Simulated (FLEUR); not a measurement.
# Cu (Fm-3m) in FLEUR: further runs, part 2 of 2

FLEUR MaX-R8.1 (patched build s14). The steps go on from the part before.

## (5) Equation of state, RPBE, 11.81 Å³/atom

inp.xml reads:

```xml
<?xml version="1.0" encoding="UTF-8" standalone="no"?>
<fleurInput fleurInputVersion="0.39">
   <comment>
      Cu                                                                                                  
   </comment>
   <calculationSetup>
      <cutoffs Kmax="3.93" Gmax="12.2" GmaxXC="12.2" numbands="0"/>
      <scfLoop itmax="60" minDistance="0.00001" maxIterBroyd="15" imix="Anderson" alpha="0.05" precondParam="0.0" spinf="2.0"/>
      <coreElectrons ctail="T" frcor="F" kcrel="0" coretail_lmax="0"/>
      <xcFunctional name="Rpbe" relativisticCorrections="F"/>
      <magnetism jspins="1"/>
      <soc l_soc="F" theta="0.0" phi="0.0" spav="F"/>
      <expertModes spex="0" secvar="F"/>
      <geometryOptimization l_f="F" forcealpha="1.0" forcemix="BFGS" epsdisp="0.00001" epsforce="0.00001"/>
      <ldaU l_linMix="F" mixParam="0.05" spinf="1.0"/>
   </calculationSetup>
   <cell>
      <bzIntegration valenceElectrons="19.0" mode="hist" fermiSmearingEnergy="0.00183747">
         <kPointListSelection listName="default-1"/>
         <!-- k-points included here -->
         <xi:include xmlns:xi="http://www.w3.org/2001/XInclude" href="kpts.xml"> </xi:include>
      </bzIntegration>
      <!-- symmetry operations included here -->
      <xi:include xmlns:xi="http://www.w3.org/2001/XInclude" href="sym.xml"> </xi:include>
      <bulkLattice scale="1.0000000000">
         <bravaisMatrix>
            <row-1>    0.0000000000000000     3.4156799702145002     3.4156799702145002</row-1>
            <row-2>    3.4156799702145002     0.0000000000000000     3.4156799702145002</row-2>
            <row-3>    3.4156799702145002     3.4156799702145002     0.0000000000000000</row-3>
         </bravaisMatrix>
      </bulkLattice>
   </cell>
   <atomSpecies>
      <species name="Copper (Cu)" element="Cu" atomicNumber="29">
         <mtSphere radius="2.19" gridPoints="741" logIncrement="0.017"/>
         <atomicCutoffs lmax="9" lnonsphr="7"/>
         <electronConfig flipSpins="F">
            <coreConfig>(1s1/2) (2s1/2) (2p1/2) (2p3/2)</coreConfig>
            <valenceConfig>(3s1/2) (3p1/2) (3p3/2) (4s1/2) (3d3/2) (3d5/2)</valenceConfig>
            <stateOccupation state="(4s1/2)" spinUp="0.500000" spinDown="0.500000"/>
         </electronConfig>
         <energyParameters s="4" p="4" d="3" f="4"/>
         <lo type="SCLO" l="0" n="3" eDeriv="0"/>
         <lo type="SCLO" l="1" n="3" eDeriv="0"/>
         <lo type="SCLO" l="1" n="3" eDeriv="1"/>
         <lo type="SCLO" l="2" n="3" eDeriv="2"/>
         <lo type="SCLO" l="3" n="4" eDeriv="2"/>
      </species>
   </atomSpecies>
   <atomGroups>
      <atomGroup species="Copper (Cu)">
         <relPos label="                   1">.0000000000 .0000000000 .0000000000</relPos>
         <force calculate="T" relaxXYZ="TTT"/>
      </atomGroup>
   </atomGroups>
   <output dos="F" band="F" slice="F">
      <checks vchk="F" cdinf="F"/>
      <bandDOS minEnergy="-.5*Htr" maxEnergy="0.5*Htr" sigma="0.015" storeEVData="T"/>
      <vacuumDOS vacdos="F" integ="F" star="F" nstars="0" locx1="0.0" locy1="0.0" locx2="0.0" locy2="0.0" nstm="0" tworkf="0.0"/>
      <unfoldingBand unfoldBand="F" supercellX="1" supercellY="1" supercellZ="1"/>
      <plotting iplot="0" polar="F">
         <plot TwoD="T" vec1="  1.0  0.0  0.0" vec2="  0.0  1.0  0.0" vec3="  0.0  0.0  1.0" zero="  0.0  0.0  0.0" file="plot"/>
      </plotting>
      <chargeDensitySlicing numkpt="0" minEigenval="0.0" maxEigenval="0.0" nnne="0" pallst="F"/>
      <specialOutput eonly="F"/>
      <magneticCircularDichroism mcd="F" energyLo="-10.0" energyUp="0.0"/>
   </output>
  <!-- We include the file relax.xml here to enable relaxations (see documentation) -->
  <xi:include xmlns:xi="http://www.w3.org/2001/XInclude" href="relax.xml"> <xi:fallback/> </xi:include>
</fleurInput>
```

The run is started by

```console
inpgen -f crystal.txt -profile fastHighL
# inp.xml edited to the form shown
fleur
```

Wall time 5.1 s (1 thread of Intel Xeon 6985P-C at 2.30GHz (Granite Rapids), shared host); peak memory 0.09 GiB.

The run converged. Its results:

* Free energy: -45040.8716 eV
* Band gap on the k mesh: none (metal or under the smearing width)
* Valence electrons inside the program's atomic spheres: Cu 17.79 (radii Cu 2.19 bohr)

Caveat: the plane-wave cutoff is short for the semicore states, which can make moduli rough.

## (6) Equation of state, RPBE, 12.28 Å³/atom (volume scaled by 1.04)

inp.xml, as its differences from that of step 5:

```diff
@@ -24,3 +24,3 @@
       <xi:include xmlns:xi="http://www.w3.org/2001/XInclude" href="sym.xml"> </xi:include>
-      <bulkLattice scale="1.0000000000">
+      <bulkLattice scale="1.0131594038">
          <bravaisMatrix>
```

Potentials or basis: all-electron, FLAPW.

The run is started by

```console
inpgen -f crystal.txt -profile fastHighL
# inp.xml edited to the form shown
fleur
```

Wall time 5.2 s (1 thread of Intel Xeon 6985P-C at 2.30GHz (Granite Rapids), shared host); peak memory 0.09 GiB.

The run converged. Its results:

```
Free energy                                           : -45040.8804 eV
Band gap on the k mesh                                : none (metal or under the smearing width)
Valence electrons inside the program's atomic spheres : Cu 17.75 (radii Cu 2.19 bohr)
```

Caveat: the plane-wave cutoff is short for the semicore states, which can make moduli rough.

## (7) Equation of state, RPBE, 12.52 Å³/atom (volume scaled by 1.06)

inp.xml, as its differences from that of step 6:

```diff
@@ -24,3 +24,3 @@
       <xi:include xmlns:xi="http://www.w3.org/2001/XInclude" href="sym.xml"> </xi:include>
-      <bulkLattice scale="1.0131594038">
+      <bulkLattice scale="1.0196128224">
          <bravaisMatrix>
```

The run is started by

```console
inpgen -f crystal.txt -profile fastHighL
# inp.xml edited to the form shown
fleur
```

Run time: 5.2 s. Hardware: 1 thread of Intel Xeon 6985P-C at 2.30GHz (Granite Rapids), shared host; peak memory 0.09 GiB.

The run converged. Its results:

| Property | Result |
| --- | --- |
| Free energy | -45040.8794 eV |
| Band gap on the k mesh | none (metal or under the smearing width) |
| Valence electrons inside the program's atomic spheres | Cu 17.73 (radii Cu 2.19 bohr) |

Caveat: the plane-wave cutoff is short for the semicore states, which can make moduli rough.

## (8) Equation of state, RPBE

Potentials or basis: all-electron, FLAPW.

This step only gathers the single runs of the series.

What came out:

```yaml
Equilibrium_volume: 12.32 Å³/atom
Bulk_modulus: 122 GPa
```

Energy against volume, from the lowest point:
| volume (Å³/atom) | energy (meV/atom) |
| --- | --- |
| 11.102 | 58.74 |
| 11.338 | 36.37 |
| 11.810 | 8.79 |
| 12.283 | 0.00 |
| 12.519 | 1.03 |

Caveat: the plane-wave cutoff is short for the semicore states, which can make moduli rough. Zero-point motion and thermal expansion aren't in these numbers.
